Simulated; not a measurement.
# Gd on an Al site in Al2O3, calculated

Computed with a plane-wave PAW code (scalar-relativistic, PAW set soft_2): PBEsol, collinear spin, 420 eV cutoff, k-mesh 2×2×2 shifted by half a step.

The relaxed host crystal (Kohn–Sham gap 6.03 eV):

```
Al O
1.0
     2.38693    1.37810    4.33829
    -2.38693    1.37810    4.33829
     0.00000   -2.75619    4.33829
Al O
4 6
Cartesian
  0.0000 0.0000 1.9252
  0.0000 0.0000 4.5823
  0.0000 0.0000 8.4326
  0.0000 0.0000 11.0897
  0.9268 1.3781 7.5920
  -0.7301 1.4917 5.4229
  0.7301 -1.4917 7.5920
  -1.6569 0.1136 7.5920
  1.6569 -0.1136 5.4229
  -0.9268 -1.3781 5.4229
```

Supercell of 40 atoms, rows of the matrix [[-1,1,1],[1,-1,1],[1,1,-1]] times the cell vectors; Gd on an Al site at (0.148, 0.148, 0.148) in fractions of the cell above. Atoms are relaxed at the host's cell.

Problem. How does the lattice relax around the defect, and where do the electrons go?

Solution. Distances from the Gd atom (Å), by shell of the perfect crystal:

| shell | perfect crystal | relaxed, charge 0 |
| --- | --- | --- |
| 3 O | 1.86 | 2.07 |
| 3 O | 1.97 | 2.35 |
| 1 Al | 2.66 | 3.00 |
| 3 Al | 2.80 | 2.96 |

```json
{"charge": "0", "moment of the cell (μB)": "7.00", "moment on Gd (μB)": "6.65", "4f electrons on Gd": "7.2", "gap of the cell on the mesh (eV)": "4.22", "carriers": "none in the bands"}
```

On this mesh the host's own supercell has a gap of 7.12 eV.

Formation energy of the neutral defect: 1.73 eV, taking atoms from and to the elements' standard states (no corrections for gases), so it belongs to those chemical potentials alone.

Caveats: Gd without a U keeps its half-filled shell, but its 4f levels lie too near the Fermi level; open f or d shells may hold a state above the lowest; semilocal functionals make gaps too small, which shifts levels too; small supercell, so energies and levels can be off by tenths of an eV; the atoms kept the symmetry of the start, so a distorted state could lie lower.

Run times: 4 of the runs behind this (inputs of 10 to 40 atoms) took 1.6 to 37 s of wall time each, on 8 threads of Arm Neoverse V2. Among them: PBEsol single point (40 atoms), 1.6 s; PBEsol cell relaxation (10 atoms), 6.6 s; PBEsol relaxation (40 atoms), 37 s. Launch command: `dft run input.yaml --threads 8 --pin off --max-ram 16384MiB --backend cpu --events-out ev --progress --plain --runs-dir out`. The times give a sense of scale, and aren't a controlled comparison. The machines were shared, so the times are rough. The program was a development build.
